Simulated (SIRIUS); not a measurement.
# BaO under changes of volume

One of the cells (21.213 Å³/atom); the others are scaled copies at fixed shape and fractional positions:

```
Ba O
1.0
     0.00000    2.76821    2.76821
     2.76821    0.00000    2.76821
     2.76821    2.76821    0.00000
Ba O
1 1
Direct
  0.00000 0.00000 0.00000
  0.50000 0.50000 0.50000
```

- Program: SIRIUS 7.12.0
- Functional: PBEsol
- Potentials or basis: PseudoDojo 0.4.1 PBEsol standard (scalar relativistic)
- Cutoff: 1152 eV
- Density cutoff: 4606 eV
- k mesh: 8 × 8 × 8
- Occupations: fermi-dirac, width 0.05 eV
- Spin: no spin polarisation

```tsv
volume (Å³/atom)	energy over the lowest point (meV/atom)	pressure (GPa)	gap on the mesh (eV)
19.549	?	?	?
19.965	9.65	3.9	1.67
20.381	2.02	2.0	1.75
21.213	0.00	-1.1	1.90
21.629	4.70	-2.5	1.97
22.045	12.67	-3.7	2.03
```

Task: What does the run at 19.549 Å³/atom give?

Result: Energy over the lowest point 22.42 meV/atom; pressure 6.0 GPa; gap on the mesh 1.57 eV.

Worked out: A Birch-Murnaghan fit of order 3 (a polynomial in V^(-2/3)) to the other rows has its minimum at 20.89 Å³/atom with B0 = V·E''(V) = 77 GPa and B' = 4.6. It gives 22.40 meV/atom at 19.549 Å³/atom, against the run's 22.42, and -dE/dV = 6.0 GPa, against 6.0. A straight line through the other rows of the gap, of slope 3.66 eV per unit of ln V, extrapolates to 1.60 eV, against the run's 1.57.

Energies are extrapolated to zero smearing.

Caveats: this release of the barium file is off; spin-orbit coupling is left out, which moves the levels of the heavy elements.

A mesh can miss the band edges.

Time and hardware: 6 timed runs behind this (PBEsol single point; inputs of 2 atoms) took 55 to 62 s of wall time each (median 58 s), on one thread of Intel Xeon Platinum 8175M (Skylake/Cascade Lake). The hosts were shared, so the times are rough.
